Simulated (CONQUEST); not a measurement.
The system is AlAs.

```
As Al
1.0
     4.00279    0.00000    0.00000
     0.00000    4.00279    0.00000
     0.00000    0.00000    5.66080
As Al
2 2
Direct
  0.00000 0.50000 0.25000
  0.50000 0.00000 0.75000
  0.00000 0.00000 0.00000
  0.50000 0.50000 0.50000
```

| Quantity | Value |
| --- | --- |
| Program | CONQUEST 1.3 |
| Task | single point |
| Functional | PBE |
| Potentials or basis | PseudoDojo NC PBE, SZ, grid cutoff 120 Ha |
| k mesh | 7 × 7 × 5 |
| Occupations | fermi-dirac, width 0.05 eV |
| Spin | no spin polarisation |

On this cell: pressure 8.0 GPa; largest force zero by symmetry; band gap on the k mesh 2.31 eV.

The same run follows on a disturbed copy (atoms moved at random, drawn with an rms of 0.05 Å):

```
As Al
1.0
     4.00279    0.00000    0.00000
     0.00000    4.00279    0.00000
     0.00000    0.00000    5.66080
As Al
2 2
Direct
  0.48721 0.99773 0.74956
  0.98721 0.49773 0.24956
  0.49869 0.50445 0.49266
  0.99869 0.00445 0.99266
```

What does the disturbed cell give?

The energy moves by +14.2 meV/atom; pressure 8.2 GPa; largest force 0.892 eV/Å; band gap on the k mesh 2.10 eV.

Forces on the atoms (eV/Å):
```
As   0.654  0.296 -0.524
As   0.654  0.296 -0.524
Al  -0.653 -0.308  0.524
Al  -0.653 -0.308  0.524
```

Caveats: the atomic basis is small; the basis of atomic orbitals isn't converged, which shifts pressures, moduli and gaps; the box holds several primitive cells, so bands are folded and the points are those of the box's own zone (some runs); the run breaks the cell's symmetry a little (some runs); an odd mesh through Γ misses points on the zone boundary, where band edges often lie (some runs).

Cost: of two timed runs behind this (PBE single point), the shorter took 10 s of wall time and the longer 11 s, on one thread of Intel Xeon Gold 6455B (Sapphire Rapids). Launch command: `Conquest`. The hosts were shared with other jobs.
